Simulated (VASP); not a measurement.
CdTe: equation of state with r2SCAN

The system is CdTe.

```xyz
2
Lattice="0.0000 3.2050 3.2050 3.2050 0.0000 3.2050 3.2050 3.2050 0.0000" Properties=species:S:1:pos:R:3 pbc="T T T"
Te    4.8075    4.8075    4.8075
Cd    0.0000    0.0000    0.0000
```

| Item | Value |
| --- | --- |
| Program | VASP 6.6.1 |
| Task | equation of state |
| Functional | r2SCAN |
| Potentials or basis | VASP PAW PBE potentials, release 64 (Te, Cd) |
| Cutoff | 520 eV |
| k mesh | 7 × 7 × 7 |
| Occupations | fermi-dirac, width 0.05 eV |
| Spin | no spin polarisation |

The equilibrium volume is 35.35 Å³/atom (rough: see the caveat). The bulk modulus is 40 GPa (rough).

Energy against volume, from the lowest point:
```csv
volume (Å³/atom),energy (meV/atom)
30.947,87.55
31.605,60.62
32.263,39.33
32.922,23.12
33.580,11.46
34.239,3.89
34.897,0.00
```

All runs of the series together: 16 min on 1 thread of Intel(R) Xeon(R) Platinum 8375C CPU @ 2.90GHz (Ice Lake), on a shared host.

Caveat: the minimum lies near or beyond the end of the volumes run; the PAW data sets were made with another functional, which shifts forces and pressure a little. The run has no spin-orbit coupling, so splittings on Te are missing.
